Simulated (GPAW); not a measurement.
Runs of GPAW 26.7.0 on SnPt. The structure is hexagonal, space group P6_3/mmc (No. 194). The conventional cell has a = 4.101 Å, b = 4.101 Å, c = 5.441 Å, α = 90.00°, β = 90.00°, γ = 120.00°. Pt (site symmetry -3m) has 2 Pt at 2.72 Å and 6 Sn at 2.73 Å as nearest neighbours. Sn (site symmetry -6m2) has 6 Pt at 2.73 Å as nearest neighbours. 

```csv
task,level,potentials or basis,U,cell,k mesh,cutoff (eV),ranks,band path,band points,convergence,supercell,mesh quality,gap on the mesh (eV),pressure (GPa),V0 of scaled cells (Å³/atom),B0 (GPa)
equation of state,PBEsol,"PAW data sets generated in the run's folder for this functional, pw",-,as given,8 × 8 × 5,600,4,-,-,-,-,not flagged,-,-,19.96,148
equation of state,LDA+U,"the program's PAW data sets (release 1.2.1) made for this functional, pw",Pt d U = 5 eV,as given,5 × 5 × 3,600,-,-,-,-,-,coarse,-,-,19.12,(a)
band structure,LDA,"the program's PAW data sets (release 1.2.1) made for this functional, pw",-,as given,5 × 5 × 4,600,-,"GMKGALHA,LM,KH",80,-,-,not flagged,-,-2.1,-,-
single point,PBEsol,"PAW data sets generated in the run's folder for this functional, pw",-,as given,8 × 8 × 5,600,-,-,-,-,-,not flagged,none,1.1,-,-
equation of state,LDA,"the program's PAW data sets (release 1.2.1) made for this functional, pw",-,as given,5 × 5 × 4,600,-,-,-,-,-,not flagged,-,-,19.55,157
equation of state,PBEsol,"PAW data sets generated in the run's folder for this functional, pw",-,as given,5 × 5 × 4,600,-,-,-,-,-,not flagged,-,-,20.01,147
band structure,PBEsol,"PAW data sets generated in the run's folder for this functional, pw",-,as given,5 × 5 × 4,600,-,"GMKGALHA,LM,KH",80,-,-,not flagged,-,(b),-,-
phonons,PBEsol,"PAW data sets generated in the run's folder for this functional, pw",-,relaxed,5 × 5 × 4,510,-,"GMKGALHA,LM,KH",-,density=1e-06 eigenstates=1e-09,2 × 2 × 2,not flagged,none,0.0,-,-
relaxation of cell and atoms,SCAN+D4,"GPAW PAW data sets (gpaw-data 1.2.1), pw",-,relaxed,5 × 5 × 3,600,-,-,-,-,-,coarse,none,0.0,-,-
```

Alike in all rows: no spin polarisation; smearing fermi-dirac 0.05 eV.

**Question.** Estimate the missing entries.

**Answer.** (a) 150; (b) 1.5.

Caveats: some runs use coarse meshes; the cell was scaled at fixed shape and fractional positions, which overstates the stiffness of a crystal with free parameters, most of all of layers and chains (some runs); the U is typed as a test and isn't derived for this compound (some runs); the cutoff is short for stress and forces, so pressures can be off by a GPa or more (some runs); phonon bands are interpolated from a small supercell (some runs); the real-space grid changes only in steps as the cell moves (some runs); the PAW data sets were made with another functional, which shifts forces and pressure a little (some runs); pairwise dispersion overbinds metals, which lowers pressure and volume (some runs).

A k mesh can miss the band edges, and the runs leave out spin-orbit coupling on Pt, Sn.

A gap of «none» marks a metal or a gap under the smearing width.

Not every run made on this cell is shown here.

Run times: 9 timed runs behind this took 1.7 to 85 min of wall time each (median 3.6 min), on 1 to 4 threads or MPI ranks of various Arm Neoverse and Intel Xeon processors. Of these: PBEsol single point (4 atoms), 1.7 min on one thread; LDA band structure (4 atoms), 3.1 min on one thread; PBEsol equation of state (2 runs, 4 atoms), 2.8 to 3.6 min each on 1 to 4 threads or MPI ranks; LDA+U equation of state (4 atoms), 4.1 min on one thread; SCAN+D4 cell relaxation (4 atoms), 11 min on one thread; PBEsol phonon run, 85 min on one thread. The times give a sense of scale, and aren't a controlled comparison. The hosts were shared with other jobs, which can slow a run.
